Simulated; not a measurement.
# CuCl: equation of state, part 3 of 4

Aim: scale the cell of CuCl up and down at fixed shape and fractional positions, and get the equilibrium volume and bulk modulus with LAPW, PAW and all-electron datasets made for the crystal.

DFT PBE; a database cell (COD). «Crystal datasets» are all-electron PAW datasets made for this crystal.

## 9. Volume × 1.01, PAW

File input.yaml:

```yaml
crystal:
  lattice:
    - [3.9229904202, 0.0, 0.0]
    - [-1.9614952101, 3.3974093628, 0.0]
    - [0.0, 0.0, 6.4413290603]
  atoms:
    - { symbol: Cu, position: [0.3333333333, 0.6666666667, 0.0] }
    - { symbol: Cu, position: [0.6666666667, 0.3333333333, 0.5] }
    - { symbol: Cl, position: [0.3333333333, 0.6666666667, 0.385] }
    - { symbol: Cl, position: [0.6666666667, 0.3333333333, 0.885] }
kpoints:
  mp_grid: { grid: [12, 12, 7] }
scf:
  occupations: { method: fermi_dirac, width: 0.03 }
hamiltonian:
  xc: pbe
  pseudopotentials: { kind: paw }
output:
  forces: true
  stress: true
  eigenvalues: true
  efg: { contact_densities: true }
```

Command:

```
dft run input.yaml --threads 1 --pin off --max-ram 6144MiB --backend cpu --events-out ev --progress --plain --runs-dir out
```

The program printed:

```text
Engine: dft
Pseudopotentials: kind: paw
Pseudopotential: Cu, paw, valence charge 19, recommended cutoff 420 eV (normal)
Pseudopotential: Cl, paw, valence charge 7, recommended cutoff 420 eV (normal)
Functional definition: PBE
  parameter kappa = 0.804
  parameter beta = 0.06672455060314922
  exchange = pbe_x(kappa = kappa, mu = beta*pi^2/3)
  correlation = pbe_c(beta = beta)
Crystal: 4 atoms, lattice volume = 85.850 Å³
Basis set: ecut = 420 eV, 1713 PW (Γ), exchange–correlation on 54×54×90 points (8 copies of the dense FFT grid, shifted against one another)
Bands: 32, of which v1, the nominal top of the filled ones, is band 26 counted from 1 (25 counted from 0)
Symmetry: 12 space group operations
Space group: P63mc (ITA 186), of the structure as read, at distance tolerance 4.4e-5 Å
k-points: 76 of 1008 (time reversal used)
Non-local potential: Cu, projectors of the file, l = 0: 3, l = 1: 2, l = 2: 3, l = 3: 1
Non-local potential: Cl, projectors of the file, l = 0: 2, l = 1: 2, l = 2: 2
PAW form: soft (Blöchl's): semilocal exchange-correlation on the pseudo side does not see the compensation charge
PAW one-centre angular grid: Cu, 590 points (default); XC on 64 Gauss nodes
PAW one-centre angular grid: Cl, 110 points (default); XC on 64 Gauss nodes
Initial density: superposition of atomic densities (neutral atoms: chi_scale 0, normalization atom), corrected by the library's trained network
Initial wavefunctions: pseudopotential atomic-orbital guess
Functional: x = pbe(κ = 0.804, μ = 0.2195149727645171), c = pbe(β = 0.06672455060314922)
SCF iter   1: F=—  HF=-15410.793387 eV  |F-HF|=—  |Δ(HF+E_count)|=         —  Δρ=1.59e-3  dr2=1.32e-3  ethr=1.77e-3  ⟨swp⟩=6.4  Hψ=10473  notcnv=0  defer=2
preconditioner: auto → Resta (q_TF=auto, 2.510 Å⁻¹)  ε∞=7.7  [insulator: Δε(μ)=0.442 eV  Ē_g=9.267 eV  σ=0.030 eV  W_gap=1.00  n_scr=22 (ndim 8)  ℏωp=24.0 eV  f_vac=0.169  D(μ)=0.00/eV (n_scr^D=0)  ε∞_Penn≈7.7]
SCF iter   2: F=—  HF=-15410.793820 eV  |F-HF|=—  |Δ(HF+E_count)|=   4.33e-4  Δρ=9.88e-4  dr2=4.63e-4  ethr=2.54e-6  ⟨swp⟩=3.0  Hψ=5716  notcnv=0  defer=25
SCF iter   3: F=—  HF=-15410.793654 eV  |F-HF|=—  |Δ(HF+E_count)|=   1.66e-4  Δρ=3.99e-4  dr2=1.26e-4  ethr=8.91e-7  ⟨swp⟩=2.1  Hψ=4081  notcnv=0  defer=6
automatic band count: iteration 3 solves 31 bands in place of 32: the levels show a gap, and the empty bands left out lie too high to hold charge; the band table lists the bands solved (type scf.n_extra_bands for more)
SCF iter   4: F=—  HF=-15410.793676 eV  |F-HF|=—  |Δ(HF+E_count)|=   2.21e-5  Δρ=1.18e-4  dr2=1.86e-5  ethr=2.42e-7  ⟨swp⟩=2.3  Hψ=3249  notcnv=0  defer=6
SCF iter   5: F=—  HF=-15410.793689 eV  |F-HF|=—  |Δ(HF+E_count)|=   1.22e-5  Δρ=5.52e-5  dr2=3.77e-6  ethr=3.58e-8  ⟨swp⟩=2.0  Hψ=3442  notcnv=0  defer=6
SCF iter   6: F=—  HF=-15410.793692 eV  |F-HF|=—  |Δ(HF+E_count)|=   3.17e-6  Δρ=1.69e-5  dr2=2.62e-7  ethr=7.25e-9  ⟨swp⟩=2.0  Hψ=3441  notcnv=0  defer=6
SCF iter   7: F=-15410.793692 eV  HF=-15410.793692 eV  |F-HF|=2.50e-8  |Δ(HF+E_count)|=   2.89e-7  Δρ=6.07e-6  dr2=3.09e-8  ethr=1.92e-10  ⟨swp⟩=6.8  Hψ=10018  notcnv=0
SCF 1 converged in 7 iterations: F = -15410.793692 eV  dr2 = 3.09e-8
SCF converged after 7 iterations
Free energy (F): -15410.793692 eV
Harris-Foulkes:  -15410.793692 eV  (|F-HF|=2.50e-8)
Internal energy: -15410.793690 eV  (E = F + TS)
E sigma→0 (E₀):  -15410.793691 eV
Entropy (-TS):   -0.000003 eV (-0.001 meV/atom)
Fermi energy:    6.645474 eV
--- Per-component energies (eV) ---
  E_band       = -1077.741545
  E_kinetic    = 921.724890
  E_local      = -12007.529122  (includes V_loc(G=0)·N_el)
  E_nonlocal   = 876.377300
  E_hartree    = 5279.536610
  E_xc         = -386.264943
  E_vxc        = -465.709761  (∫ρ·V_xc dr)
  E_paw        = -4679.076272  (= ΣΔE_a)
  E_vpaw       = -961.660909  (= ΣTr[D̂ρ^β])
  E_aug_tail   = 0.000796  (compensation charges beyond the density's cutoff)
  E_ewald      = -5415.562948
  E_smearing   = -0.000003  (= −TS)
  E_closure    = -0.000000  (closes the sum)
  Σ components = -15410.793692   (vs F -15410.793692, Δ=0.00e0)
--- Forces (eV/Å), atoms counted from 1 ---
  atom   1  Cu     0.00000000     0.00000000     0.03628769
  atom   2  Cu    -0.00000000    -0.00000000     0.03628769
  atom   3  Cl     0.00000000    -0.00000000    -0.03624984
  atom   4  Cl     0.00000000     0.00000000    -0.03624984
  max |Σ_I F_I| component: 7.57e-5 eV/Å
--- Stress (GPa, compression-positive) ---
       -2.664477       0.000000       0.000000
        0.000000      -2.664477       0.000000
        0.000000      -0.000000      -2.999850
  P = ⅓ Tr σ = -2.7763 GPa (-27.763 kbar)
--- PAW observables at the nuclei: V_zz in 10²¹ V/m², potentials from the cell's mean, atoms counted from 1 ---
  atom   1  Cu V_zz =    +0.935109   η = 0.0000   by run symmetry: allowed
            electrostatic potential = -3753.368418 V   contact ρ = 147533.149421 e/Å³
  atom   2  Cu V_zz =    +0.935109   η = 0.0000   by run symmetry: allowed
            electrostatic potential = -3753.368418 V   contact ρ = 147533.149421 e/Å³
  atom   3  Cl V_zz =    -1.065713   η = 0.0000   by run symmetry: allowed
            electrostatic potential = -1773.688679 V   contact ρ = 24095.108280 e/Å³
  atom   4  Cl V_zz =    -1.065713   η = 0.0000   by run symmetry: allowed
            electrostatic potential = -1773.688679 V   contact ρ = 24095.108280 e/Å³
--- Band table (eV; the first three rows and the last of 76) ---
  k-point 0: bands = ["-104.4882", "-104.4881", "-61.9204", "-61.9204", "-61.9204", "-61.9204", "-61.9175", "-61.9172", "-10.2957", "-9.9414", "0.2673", "1.6504", "1.6504", "1.7064", "1.7064", "1.8906", "5.0302", "5.0302", "5.2012", "5.2012", "5.2666", "5.9889", "5.9889", "6.1817", "6.3984", "6.3984", "6.8253", "8.8980", "12.8415", "12.9889", "12.9889"]
  k-point 1: bands = ["-104.4882", "-104.4881", "-61.9204", "-61.9204", "-61.9204", "-61.9204", "-61.9174", "-61.9172", "-10.2791", "-9.9599", "0.3300", "1.6526", "1.6526", "1.7031", "1.7031", "1.7801", "5.0408", "5.0408", "5.1956", "5.1956", "5.3078", "6.0062", "6.0062", "6.0775", "6.3759", "6.3759", "7.0692", "8.8842", "12.6800", "12.9685", "13.0006"]
  k-point 2: bands = ["-104.4882", "-104.4881", "-61.9204", "-61.9204", "-61.9204", "-61.9204", "-61.9174", "-61.9172", "-10.2321", "-10.0114", "0.5118", "1.4974", "1.6592", "1.6592", "1.6941", "1.6941", "5.0695", "5.0695", "5.1778", "5.1778", "5.4203", "5.9125", "6.0567", "6.0567", "6.3137", "6.3137", "7.5833", "8.8100", "12.3322", "12.5215", "13.0510"]
  k-point 75: bands = ["-104.4881", "-104.4881", "-61.9206", "-61.9206", "-61.9206", "-61.9205", "-61.9173", "-61.9173", "-9.8389", "-9.8389", "0.4428", "0.4428", "0.9995", "1.0907", "1.8313", "1.8313", "4.9388", "4.9708", "5.1809", "5.1809", "5.3698", "5.3802", "5.3802", "5.4009", "5.6750", "5.6750", "10.5583", "10.5583", "11.8879", "12.2544", "12.2544"]
```

Run time: 12 s. Hardware: 1 thread of Intel Xeon Platinum 8488C (Sapphire Rapids), shared host; peak memory 0.48 GiB.

This run gives: pressure -2.78 GPa; gap on the k mesh 0.43 eV; largest force 0.036 eV/Å; Vzz Cu1 0.94 (η = 0.00), Cl3 -1.07 (η = 0.00) (10²¹ V/m²).

## 10. Volume × 1.01, crystal datasets

input.yaml, as its differences from that of step 9:

```diff
@@ -16,3 +16,3 @@
   xc: pbe
-  pseudopotentials: { kind: paw }
+  pseudopotentials: { kind: all_electron, datasets: crystal }
 output:
```

Command:

```
dft run input.yaml --threads 1 --pin off --max-ram 6144MiB --backend cpu --events-out ev --progress --plain --runs-dir out
```

The program printed:

```text
hamiltonian.pseudopotentials.datasets: crystal makes datasets for this crystal and solves the spheres of its atoms anew in each pass: cutoff 280.0 eV, the density's 1120.0 eV; for an error of 0.50 meV an atom under PBE, 2.0 meV for the cell; an energy difference from a run of another recipe may be off by several times the error for the cell, under r2SCAN by more, where some 0.1 meV an atom stays at smaller errors; Cl in spheres of 1.106 Å, 7 of its electrons in bands; Cu in spheres of 1.270 Å, 11 of its electrons in bands, 8 on its site; only band paths and densities of states list, in semicore columns, the levels of the semicore shells that are solved separately: 3s of Cu, 3p of Cu
Engine: dft
Pseudopotentials: kind: all_electron
Pseudopotential: Cu, paw, valence charge 19, recommended cutoff 280 eV (normal), Koelling and Harmon's equation, gaussian nucleus
Pseudopotential: Cl, paw, valence charge 7, recommended cutoff 280 eV (normal), Koelling and Harmon's equation, gaussian nucleus
Functional definition: PBE
  parameter kappa = 0.804
  parameter beta = 0.06672455060314922
  exchange = pbe_x(kappa = kappa, mu = beta*pi^2/3)
  correlation = pbe_c(beta = beta)
Crystal: 4 atoms, lattice volume = 85.850 Å³
Basis set: ecut = 280 eV, 917 PW (Γ), exchange–correlation on 48×48×72 points (8 copies of the dense FFT grid, shifted against one another)
Bands: 22, of which v1, the nominal top of the filled ones, is band 18 counted from 1 (17 counted from 0)
Symmetry: 12 space group operations
Space group: P63mc (ITA 186), of the structure as read, at distance tolerance 4.4e-5 Å
k-points: 76 of 1008 (time reversal used)
Non-local potential: Cu, projectors of the file, l = 0: 1, l = 1: 1, l = 2: 2
Non-local potential: Cl, projectors of the file, l = 0: 1, l = 1: 1, l = 2: 2
PAW form: soft (Blöchl's): semilocal exchange-correlation on the pseudo side does not see the compensation charge
PAW one-centre angular grid: Cu, 590 points (default); XC on its mesh's 1899 points in the sphere
PAW one-centre angular grid: Cl, 110 points (default); XC on its mesh's 1909 points in the sphere
Initial density: superposition of atomic densities (neutral atoms: chi_scale 0, normalization atom)
Initial wavefunctions: pseudopotential atomic-orbital guess
Functional: x = pbe(κ = 0.804, μ = 0.2195149727645171), c = pbe(β = 0.06672455060314922)
iter 1 solved again at ethr=4.15e-3 eV; its pass at ethr=1.00e-1 eV (dr2=1.49e0 eV) is discarded
SCF iter   1: F=—  HF=-115186.427977 eV  |F-HF|=—  |Δ(HF+E_count)|=         —  Δρ=3.42e-2  dr2=1.40e0  ethr=4.15e-3  ⟨swp⟩=4.0  Hψ=8870  notcnv=0
preconditioner: auto → Kerker (q_TF=auto, 2.360 Å⁻¹)  [metal: Δε(μ)=0.121 eV  Ē_g=8.119 eV  σ=0.030 eV  W_gap=0.48  n_scr=22 (ndim 8)  ℏωp=24.0 eV  f_vac=0.041  D(μ)=0.17/eV (n_scr^D=0)]
SCF iter   2: F=—  HF=-115186.233556 eV  |F-HF|=—  |Δ(HF+E_count)|=   1.94e-1  Δρ=1.51e-2  dr2=1.73e-1  ethr=3.90e-3  ⟨swp⟩=3.1  Hψ=4365  notcnv=0  defer=1
preconditioner: auto → Resta (q_TF=auto, 2.360 Å⁻¹)  ε∞=9.0  [insulator: Δε(μ)=0.564 eV  Ē_g=8.496 eV  σ=0.030 eV  W_gap=1.00  n_scr=22 (ndim 8)  ℏωp=24.0 eV  f_vac=0.049  D(μ)=0.00/eV (n_scr^D=0)  ε∞_Penn≈9.0]
SCF iter   3: F=—  HF=-115186.139293 eV  |F-HF|=—  |Δ(HF+E_count)|=   9.43e-2  Δρ=1.44e-2  dr2=2.17e-1  ethr=4.81e-4  ⟨swp⟩=4.1  Hψ=4758  notcnv=0  defer=3
iter 4 solved again at ethr=2.73e-5 eV; its pass at ethr=4.81e-4 eV (dr2=9.83e-3 eV) is discarded
SCF iter   4: F=—  HF=-115186.087856 eV  |F-HF|=—  |Δ(HF+E_count)|=   5.14e-2  Δρ=4.07e-3  dr2=9.90e-3  ethr=2.73e-5  ⟨swp⟩=2.1  Hψ=8127  notcnv=0  defer=5
SCF iter   5: F=—  HF=-115186.095988 eV  |F-HF|=—  |Δ(HF+E_count)|=   8.13e-3  Δρ=2.28e-3  dr2=4.27e-3  ethr=2.73e-5  ⟨swp⟩=3.1  Hψ=3504  notcnv=0  defer=6
SCF iter   6: F=—  HF=-115186.098779 eV  |F-HF|=—  |Δ(HF+E_count)|=   2.79e-3  Δρ=3.40e-4  dr2=1.93e-4  ethr=1.19e-5  ⟨swp⟩=3.0  Hψ=4104  notcnv=0  defer=3
SCF iter   7: F=—  HF=-115186.098975 eV  |F-HF|=—  |Δ(HF+E_count)|=   1.97e-4  Δρ=3.28e-4  dr2=7.75e-5  ethr=5.36e-7  ⟨swp⟩=3.9  Hψ=4548  notcnv=0  defer=1
SCF iter   8: F=—  HF=-115186.099042 eV  |F-HF|=—  |Δ(HF+E_count)|=   6.65e-5  Δρ=4.38e-5  dr2=2.36e-6  ethr=2.15e-7  ⟨swp⟩=3.1  Hψ=4096  notcnv=0  defer=2
SCF iter   9: F=—  HF=-115186.099059 eV  |F-HF|=—  |Δ(HF+E_count)|=   1.75e-5  Δρ=1.93e-5  dr2=4.84e-7  ethr=6.57e-9  ⟨swp⟩=3.2  Hψ=4261  notcnv=0  defer=1
SCF iter  10: F=-115186.099060 eV  HF=-115186.099060 eV  |F-HF|=1.14e-8  |Δ(HF+E_count)|=   4.50e-7  Δρ=7.35e-6  dr2=5.29e-8  ethr=1.34e-9  ⟨swp⟩=3.0  Hψ=4001  notcnv=0  defer=1
SCF 1 converged in 10 iterations: F = -115186.099060 eV  dr2 = 5.29e-8
  Residual-converged pass: ⟨swp⟩=4.0  Hψ=5283  notcnv=0  max |occ|·‖R‖ = 6.6e-6 eV (tolerance 6.7e-6 eV)  dr2=4.98e-8  dr2_onsite=3.57e-8  max |Δocc| = 1.8e-11
SCF converged after 10 iterations
Free energy (F): -115186.099060 eV
Harris-Foulkes:  -115186.099060 eV  (|F-HF|=1.14e-8)
Internal energy: -115186.099057 eV  (E = F + TS)
E sigma→0 (E₀):  -115186.099059 eV
Entropy (-TS):   -0.000003 eV (-0.001 meV/atom)
Past the cutoff: the bands carry plane waves up to 1.75 times it, of which those up to 1.5 times it add -0.000303 eV an atom, each by itself; the spheres take 0.000342 eV an atom off the energy for waves past 1.75 times it
By the cutoff:   a pressure is off by up to 0.008 GPa (1.2 times the spheres' own share and the shells' term, over an atom's volume, and 0.004 GPa: a bound that held against runs at twice the plane waves)
Past the cutoffs: a stress includes 0.0030 GPa for waves and charges beyond them, in addition to the slope of what the spheres take
In the spheres:  the bands' charges fall short by 1.2e-7 e at most (sound up to 1e-3), those of shells solved beside the bands by 4.8e-8 e (sound up to 5e-4)
Fermi energy:    6.947628 eV
--- Per-component energies (eV) ---
  The terms above E_closure are by the made datasets' own strengths, without shells solved beside the bands.
--- Forces (eV/Å), atoms counted from 1 ---
  atom   1  Cu    -0.00000000     0.00000000     0.03672077
  atom   2  Cu    -0.00000000    -0.00000000     0.03672077
  atom   3  Cl     0.00000000    -0.00000000    -0.03669438
  atom   4  Cl     0.00000000     0.00000000    -0.03669438
  max |Σ_I F_I| component: 5.28e-5 eV/Å
--- Stress (GPa, compression-positive) ---
       -2.638130       0.000000       0.000000
        0.000000      -2.638130       0.000000
        0.000000       0.000000      -2.975545
  P = ⅓ Tr σ = -2.7506 GPa (-27.506 kbar)
  It holds what live shells' own plane waves past their cutoff add
--- PAW observables at the nuclei: V_zz in 10²¹ V/m², potentials from the cell's mean, atoms counted from 1 ---
  atom   1  Cu V_zz =    +0.924960   η = 0.0000   by run symmetry: allowed
            electrostatic potential = -3753.272935 V   contact ρ = 147604.821748 e/Å³
  atom   2  Cu V_zz =    +0.924960   η = 0.0000   by run symmetry: allowed
            electrostatic potential = -3753.272935 V   contact ρ = 147604.821748 e/Å³
  atom   3  Cl V_zz =    -1.059348   η = 0.0000   by run symmetry: allowed
            electrostatic potential = -1773.691463 V   contact ρ = 24119.935696 e/Å³
  atom   4  Cl V_zz =    -1.059348   η = 0.0000   by run symmetry: allowed
            electrostatic potential = -1773.691463 V   contact ρ = 24119.935696 e/Å³
--- Band table (eV; the first three rows and the last of 76) ---
  k-point 0: bands = ["-9.9928", "-9.6392", "0.5700", "1.9518", "1.9518", "2.0075", "2.0075", "2.1918", "5.3325", "5.3325", "5.5036", "5.5036", "5.5690", "6.2912", "6.2912", "6.4833", "6.7002", "6.7002", "7.1278", "9.2002"]
  k-point 1: bands = ["-9.9762", "-9.6577", "0.6326", "1.9541", "1.9541", "2.0042", "2.0042", "2.0813", "5.3431", "5.3431", "5.4980", "5.4980", "5.6102", "6.3084", "6.3084", "6.3793", "6.6777", "6.6777", "7.3715", "9.1864"]
  k-point 2: bands = ["-9.9293", "-9.7090", "0.8142", "1.7988", "1.9606", "1.9606", "1.9952", "1.9952", "5.3718", "5.3718", "5.4802", "5.4802", "5.7227", "6.2145", "6.3589", "6.3589", "6.6156", "6.6156", "7.8855", "9.1122"]
  k-point 75: bands = ["-9.5368", "-9.5368", "0.7450", "0.7450", "1.3018", "1.3928", "2.1331", "2.1331", "5.2415", "5.2735", "5.4833", "5.4833", "5.6721", "5.6828", "5.6828", "5.7031", "5.9774", "5.9774", "10.8619", "10.8619"]
```

Wall time 33 s (1 thread of Intel Xeon Platinum 8488C (Sapphire Rapids), shared host); peak memory 0.95 GiB.

This run gives: pressure -2.75 GPa; gap on the k mesh 0.43 eV; largest force 0.037 eV/Å; Vzz Cu1 0.92 (η = 0.00), Cl3 -1.06 (η = 0.00) (10²¹ V/m²).

## 11. Volume × 1.04, LAPW

File input.yaml:

```yaml
crystal:
  lattice:
    - [3.9614535634, 0.0, 0.0]
    - [-1.9807267817, 3.4307194218, 0.0]
    - [0.0, 0.0, 6.5044833725]
  atoms:
    - { symbol: Cu, position: [0.3333333333, 0.6666666667, 0.0] }
    - { symbol: Cu, position: [0.6666666667, 0.3333333333, 0.5] }
    - { symbol: Cl, position: [0.3333333333, 0.6666666667, 0.385] }
    - { symbol: Cl, position: [0.6666666667, 0.3333333333, 0.885] }
kpoints:
  mp_grid: { grid: [12, 12, 7] }
  band_path:
    path:
      - [0.0, 0.0, 0.0]
      - [0.5, 0.0, 0.0]
      - [0.3333333333, 0.3333333333, 0.0]
      - [0.0, 0.0, 0.0]
      - [0.0, 0.0, 0.5]
      - [0.5, 0.0, 0.5]
      - [0.3333333333, 0.3333333333, 0.5]
      - [0.0, 0.0, 0.5]
      - [0.5, 0.0, 0.5]
    npoints: 5
scf:
  occupations: { method: fermi_dirac, width: 0.03 }
hamiltonian:
  xc: pbe
  pseudopotentials: { kind: all_electron, lapw: { basis_error: 0.001 } }
output:
  forces: true
  stress: true
  eigenvalues: true
```

Command:

```
dft run input.yaml --threads 1 --pin off --max-ram 6144MiB --backend cpu --events-out ev --progress --plain --runs-dir out
```

The program printed, cut to the lines that bear on the results:

```text
LAPW: plane waves up to 8.420 Å⁻¹, error target 1.0e-3 eV per atom; small_component_spin mean_spin; Cl in spheres of 1.080 Å, 15 of its electrons in bands, Dirac shells []; Cu in spheres of 1.326 Å, 19 of its electrons in bands, Dirac shells []
[...]
Pseudopotentials: kind: all_electron
Pseudopotential: Cu, LAPW, valence charge 19, Koelling and Harmon's equation, gaussian nucleus
[...]
  atom   1  Cu    -0.00000000    -0.00000000     0.01517093
  atom   2  Cu     0.00000000     0.00000000     0.01517093
  atom   3  Cl    -0.00000000    -0.00000000    -0.01516935
  atom   4  Cl     0.00000000     0.00000000    -0.01516935
[...]
--- Stress (GPa, compression-positive) ---
       -3.612101       0.000000      -0.000000
        0.000000      -3.612101       0.000000
       -0.000000       0.000000      -3.722628
  P = ⅓ Tr σ = -3.6489 GPa (-36.489 kbar)
--- Band table (eV; the first three rows and the last of 76) ---
[...]
```

Wall time 94 s (1 thread of Intel Xeon Platinum 8488C (Sapphire Rapids), shared host); peak memory 0.63 GiB.

Read from it: pressure -3.65 GPa; gap 0.39 eV, direct at Γ; largest force 0.015 eV/Å.

(Continued in part 4 of 4.)
